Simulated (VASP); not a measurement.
**Tl3Zn under changes of volume**

One of the cells (28.600 Å³/atom); the others are scaled copies at fixed shape and fractional positions:

```
Tl Zn
1.0
    -2.39563    2.39563    4.98332
     2.39563   -2.39563    4.98332
     2.39563    2.39563   -4.98332
Tl Zn
3 1
Direct
  0.50000 0.50000 0.00000
  0.25000 0.75000 0.50000
  0.75000 0.25000 0.50000
  0.00000 0.00000 0.00000
```

The cell comes from a database or a generator and needn't be the stable form of this composition.

```yaml
Program: VASP 6.6.1
Functional: PBE
Potentials_or_basis: VASP PAW PBE potentials, release 64 (Tl_d, Zn)
Cutoff: 520 eV
k_mesh: 8 × 8 × 8
Occupations: fermi-dirac, width 0.05 eV
Spin: no spin polarisation
```

| volume (Å³/atom) | energy over the lowest point (meV/atom) | pressure (GPa) |
| --- | --- | --- |
| 26.356 | 8.28 | 1.9 |
| 26.917 | 2.91 | 1.1 |
| 27.478 | 0.00 | 0.5 |
| 28.600 | ? | ? |
| 29.160 | 3.20 | -1.0 |
| 29.721 | 7.46 | -1.4 |

Task: What does the run at 28.600 Å³/atom give?

Result: Energy over the lowest point 0.39 meV/atom; pressure -0.6 GPa.

Worked out: A Birch-Murnaghan fit of order 3 (a polynomial in V^(-2/3)) to the other rows has its minimum at 27.97 Å³/atom with B0 = V·E''(V) = 27 GPa and B' = 5.5 at fixed shape and positions, which overstates the stiffness. It gives 0.40 meV/atom at 28.600 Å³/atom, against the run's 0.39, and -dE/dV = -0.6 GPa, against -0.6.

Energies are extrapolated to zero smearing.

Timing: 6 timed runs behind this (PBE equation of state; inputs of 4 atoms) took 4.7 to 6.1 min of wall time each (median 5.4 min), on one MPI rank of Intel Xeon Platinum 8488C (Sapphire Rapids). Launch command: `mpirun -np 1 vasp_std > vasp.out`. The hosts were shared, so the times are rough.
